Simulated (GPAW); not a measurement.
# BiO (R3m) in GPAW: further runs

One crystal, BiO, is run at these levels: PBE; tasks: single point.

All numbers are computed with GPAW 26.7.0; they aren't measurements. Logs are shortened: lines on timing, memory, paths and dates and some standing lists are left out, and cuts for length are marked. The log counts tension as positive stress, the text compression.

## 1. The crystal as given

Symmetry: R3m, No. 160, trigonal system. Conventional cell: a = 4.000 Å, b = 4.000 Å, c = 9.367 Å, α = 90.00°, β = 90.00°, γ = 120.00°. Bi (site symmetry 3m) is surrounded by 4 O at 2.41 to 2.44 Å. O (site symmetry 3m) has 4 Bi at 2.41 to 2.44 Å as nearest neighbours.

The cell comes from a database or a generator and needn't be the stable form of this composition.

## 2. Single point, PBE

Contents of run.py:

```python
from ase.dft.bandgap import bandgap
from ase.io import read, write
from ase.units import GPa
from gpaw import GPAW, PW, setup_paths

setup_paths.insert(0, '.')

atoms = read('POSCAR')

calc = GPAW(mode=PW(600),
            xc='PBE',
            kpts={'size': (7, 7, 7), 'gamma': True},
            occupations={'name': 'fermi-dirac', 'width': 0.05},
            nbands=20,
            maxiter=120,
            txt='gpaw.txt')
atoms.calc = calc
energy = atoms.get_potential_energy()
forces = atoms.get_forces()
stress = atoms.get_stress()
calc.write('gs.gpw')
write('result.traj', atoms)
print(f'Energy: {energy:.6f} eV')
print('Forces (eV/A):')
print(forces.round(4))
print('Stress (GPa):', (stress / GPa).round(3))
print('Fermi level:', round(calc.get_fermi_level(), 4), 'eV')
print(f'Gap: {bandgap(calc)[0]:.4f} eV, direct: {bandgap(calc, direct=True)[0]:.4f} eV')
```

Contents of POSCAR:

```
BiO
1.0
    1.9998985427      1.1546419620      3.1223286876
   -1.9998985427      1.1546419620      3.1223286876
    0.0000000000     -2.3092839240      3.1223286876
Bi O
1 1
Direct
    0.0072720000      0.0072720000      0.0072720000
    0.2677280000      0.2677280000      0.2677280000
```

Potentials or basis: PAW data sets generated in the run's folder for this functional, pw.

Launch:

```sh
gpaw-setup -f PBE Bi O
OMP_NUM_THREADS=1 python run.py
```

gpaw.txt:

```text
__  _  _
 | _ |_)|_||  |
 |__||  | ||/\| - 26.7.0

Input parameters:
  mode=PW(ecut=600.0),
  kpts=MonkhorstPack(size=(7, 7, 7), gamma=True),
  maxiter=120,
  nbands=20,
  occupations=Occupations(name='fermi-dirac', width=0.05),
  xc=XC(name='PBE')

Diagonalizing LCAO Hamiltonian
Converting LCAO to pw mode

       O

       Bi

Atoms  # Å, Bohr magnetons
|   | symbol |         x |         y |        z |    initial magnetic moments |
|---|--------|-----------|-----------|----------|-----------------------------|
| 0 |     Bi | -0.000000 |  0.000000 | 0.068117 | ( 0.0000,  0.0000,  0.0000) |
| 1 |      O |  0.000000 | -0.000000 | 2.507804 | ( 0.0000,  0.0000,  0.0000) |

Unit cell  # Å
| periodic |         x |         y |        z |  lengths |    angles |
|----------|-----------|-----------|----------|----------|-----------|
|      yes |  1.999899 |  1.154642 | 3.122329 | 3.883520 | 61.990974 |
|      yes | -1.999899 |  1.154642 | 3.122329 | 3.883520 | 61.990974 |
|      yes |  0.000000 | -2.309284 | 3.122329 | 3.883520 | 61.990974 |

Number of symmetries: 6
Symmetry operations  # r_c * U_cc + t_c -> r_c
|   | kind |            matrix            |
|---|------|------------------------------|
| 0 |  E   |  1, 0, 0,  0, 1, 0,  0, 0, 1 |
| 1 |  σ   |  1, 0, 0,  0, 0, 1,  0, 1, 0 |
| 2 |  σ   |  0, 1, 0,  1, 0, 0,  0, 0, 1 |
| 3 |  C3  |  0, 1, 0,  0, 0, 1,  1, 0, 0 |
| 4 |  C3  |  0, 0, 1,  1, 0, 0,  0, 1, 0 |
| 5 |  σ   |  0, 0, 1,  0, 1, 0,  1, 0, 0 |

BZ-sampling:
  Number of BZ points: 343
  Number of IBZ points: 44

  Monkhorst-Pack size: [7, 7, 7]
  Monkhorst-Pack shift: [0, 0, 0]

K-points  # in reciprocal-cell coordinates
|     |                                coordinates |     weight |
|-----|--------------------------------------------|------------|
|   0 | (  0.00000000,   0.00000000,   0.00000000) | 0.00291545 |
|   1 | (  0.14285714,   0.00000000,  -0.14285714) | 0.01749271 |
|   2 | (  0.14285714,   0.00000000,   0.00000000) | 0.01749271 |
|   3 | (  0.14285714,   0.14285714,  -0.14285714) | 0.01749271 |
|   4 | (  0.14285714,   0.14285714,   0.00000000) | 0.01749271 |
|   5 | (  0.14285714,   0.14285714,   0.14285714) | 0.00583090 |
|   6 | (  0.28571429,  -0.14285714,  -0.14285714) | 0.01749271 |
|   7 | (  0.28571429,   0.00000000,  -0.28571429) | 0.01749271 |
|   8 | (  0.28571429,   0.00000000,  -0.14285714) | 0.03498542 |
|   9 | (  0.28571429,   0.00000000,   0.00000000) | 0.01749271 |
| ... |                                            |            |
|  43 | (  0.42857143,   0.42857143,   0.42857143) | 0.00583090 |

Plane wave coefficients: 1454
Cutoff: 600.0 eV

Spin-components: 1 (collinear spins)
Bands:           20
Projectors:      11
Spin-degeneracy: 2
Datatype:        complex128

Parallelization:
  kpt:    1
  domain: 1
  band:   1

Density:
  Valence electrons: 21.0
  Components: 1
  Grid points: [24 24 24]
  Charge: 0.0  # |e|

Potential:
  Grid points: [24 24 24]

species:
  Bi:
    name:    Bismuth
    Z:       83.0
    valence: 15
    core:    68
    charge:  0.0  # [|e|]
    compensation charges:
      type: gauss
      rc: 0.38  # [Å]
      lmax: 2
    cutoffs:
      filter: 2.23  # [Å]
      core: 2.33  # [Å]
    projectors
    | kind |    occ | energy [eV] | rcut [Å] |
    |------|--------|-------------|----------|
    |   6s |  2.000 |     -14.385 |    1.286 |
    |   6p |  3.000 |      -4.580 |    1.275 |
    |   5d | 10.000 |     -27.119 |    1.349 |
    |    s |        |      12.827 |    1.286 |
    |    p |        |      22.631 |    1.275 |
    |    d |        |       0.093 |    1.349 |

    Using partial waves for Bi as LCAO basis

  O:
    name:    Oxygen
    Z:       8.0
    valence: 6
    core:    2
    charge:  0.0  # [|e|]
    compensation charges:
      type: gauss
      rc: 0.21  # [Å]
      lmax: 2
    cutoffs:
      filter: 1.17  # [Å]
      core: 0.83  # [Å]
    projectors
    | kind |    occ | energy [eV] | rcut [Å] |
    |------|--------|-------------|----------|
    |   2s |  2.000 |     -23.961 |    0.688 |
    |   2p |  4.000 |      -9.029 |    0.598 |
    |    s |        |       3.251 |    0.688 |
    |    p |        |      18.182 |    0.598 |
    |    d |        |       0.000 |    0.619 |

    Using partial waves for O as LCAO basis

Reference energy: -586889.238307  # eV

eigensolver:
  PPCG
  Converge bands: occupied
  niter=2

density mixing:
  MSR1-Mixer
  Pratt-step length: 0.05
  Maximum mixing coefficient: 0.75
  Old densities: 10
  SVD Regularization: 0.005
  Good broyden scale: 1.0
  Trust region scale: 1.0
  Backstep threshold: 4.0
  History deletion threshold: 6.0
  Fourier metric: weight=20.0, sigma=0.015

occupation numbers:
  Fermi-Dirac:
    width: 0.0500  # eV

poisson solver:
  ecut: 4800.0  # eV

xc functional:
  name: PBE with 2 nearest neighbor stencil

convergence criteria:
- Maximum [total energy] change in last 3 cyles: 0.0005 eV / valence electron
- Maximum integral of absolute [dens]ity change: 0.0001 electrons / valence electron
- Maximum integral of absolute [eigenst]ate change: 4e-08 eV^2 / valence electron
maximum number of iterations: 120

SCF iterations
|iter     | |      energy | eigst |  dens |
|---------|-|-------------|-------|-------|
|iter:   1| |  -12.769328 | -0.38 |       |
|iter:   2| |  -12.053055 | -2.25 | -0.97 |
|iter:   3| |  -10.825075 | -1.57 | -1.05 |
|iter:   4| |  -10.788658 | -2.89 | -1.63 |
|iter:   5| |  -10.787963 | -3.29 | -1.80 |
|iter:   6| |  -10.785285c| -4.25 | -2.39 |
|iter:   7| |  -10.785432c| -5.01 | -2.97 |
|iter:   8| |  -10.785395c| -6.26 | -3.41 |
|iter:   9| |  -10.785397c| -7.44c| -4.61c|

Converged in 9 steps
Energy contributions relative to reference atoms: (reference = -586889.238307)

Energy contributions:
  Kinetic:          26.358444
  Coulomb:         -25.290744
  Zero:             -1.439822
  External:          0.000000
  Xc:              -10.405019
  Entropy:          -0.016510
  Spinorbit:         0.000000
  ----------------------------
  Free energy:     -10.793652
  Extrapolated:    -10.785397

dipole moment: (-0.000000, -0.000000, -36.115566)  # |e|*Ang

Fermi level: 6.711
Eigenvalues  # (at kpt = [0.000, 0.000, 0.000])
| band index |      eig [eV] | occ [0-2] |
|------------|---------------|-----------|
|          0 |       -17.328 |     2.000 |
|        ... |               |           |
|          2 |       -17.308 |     2.000 |
|          3 |       -17.282 |     2.000 |
|          4 |       -17.282 |     2.000 |
|          5 |       -12.901 |     2.000 |
|          6 |        -3.497 |     2.000 |
|          7 |         2.359 |     2.000 |
[... 8 lines left out ...]
|         16 |        17.100 |     0.000 |
|         17 |        18.700 |     0.000 |
|        ... |               |           |
|         19 |        18.728 |     0.000 |

No gap
No difference between direct/indirect transitions

Forces  # eV/Ang
|       x |       y |        z |
|---------|---------|----------|
| 0.00000 | 0.00000 | -0.01241 |  # Bi   0
| 0.00000 | 0.00000 |  0.01227 |  # O    1

Stress tensor  # eV/Ang^3
|         x |         y |         z |
|-----------|-----------|-----------|
|  0.011684 | -0.000000 |  0.000000 |
| -0.000000 |  0.011684 | -0.000000 |
|  0.000000 | -0.000000 |  0.013475 |

# Writing to gs.gpw (mode='')
```

It took 28 s on 1 thread of Intel Xeon Platinum 8375C at 2.90GHz (Ice Lake), shared host; peak memory 0.17 GiB.

What came out:

```yaml
Free_energy: -10.7937 eV
Pressure: -2.0 GPa
Largest_force: 0.012 eV/Å
Band_gap_on_the_k_mesh: none (metal or under the smearing width)
```

Forces on the atoms (eV/Å):
```
Bi   0.000  0.000 -0.012
O    0.000  0.000  0.012
```

Levels at points of the mesh, in eV from the Fermi level:
```
           k point  band 8  band 9  band 10  band 11  band 12  band 13
(0.00, 0.00, 0.00)   -4.35   -4.35    -4.10     2.12     2.12     2.42
```

Caveat: the cutoff is short for stress and forces, so pressures can be off by a GPa or more; spin-orbit coupling is left out, which moves the levels of the heavy elements; an odd number of electrons without spin polarisation forces a metal; a magnetic or distorted state may lie lower.

## 3. Single point, PBE

Edit run.py of step 2 so:

```diff
@@ -3,5 +3,3 @@
 from ase.units import GPa
-from gpaw import GPAW, PW, setup_paths
-
-setup_paths.insert(0, '.')
+from gpaw import GPAW, PW
 
@@ -9,3 +7,3 @@
 
-calc = GPAW(mode=PW(600),
+calc = GPAW(mode=PW(650),
             xc='PBE',
```

POSCAR is that of step 2.

Potentials or basis: GPAW PAW data sets (gpaw-data 1.2.1), pw.

Launch:

```sh
OMP_NUM_THREADS=1 python run.py
```

Wall time 23 s (1 thread of Arm Neoverse V2, shared host); peak memory 0.17 GiB.

Results (log left out):

* Free energy: -10.8467 eV
* Pressure: -0.9 GPa
* Largest force: 0.012 eV/Å
* Band gap on the k mesh: none (metal or under the smearing width)

Forces on the atoms (eV/Å):
```
Bi   0.000  0.000 -0.012
O    0.000  0.000  0.012
```

Stress tensor (GPa, compression positive):
```
-0.77  0.00  0.00
 0.00 -0.77  0.00
 0.00  0.00 -1.06
```

Levels at points of the mesh, in eV from the Fermi level:
| k point | band 8 | band 9 | band 10 | band 11 | band 12 | band 13 |
| --- | --- | --- | --- | --- | --- | --- |
| (0.00, 0.00, 0.00) | -4.35 | -4.35 | -4.10 | 2.12 | 2.12 | 2.42 |

Caveat: the cutoff is short for stress and forces, so pressures can be off by a GPa or more; spin-orbit coupling is left out, which moves the levels of the heavy elements; an odd number of electrons without spin polarisation forces a metal; a magnetic or distorted state may lie lower.
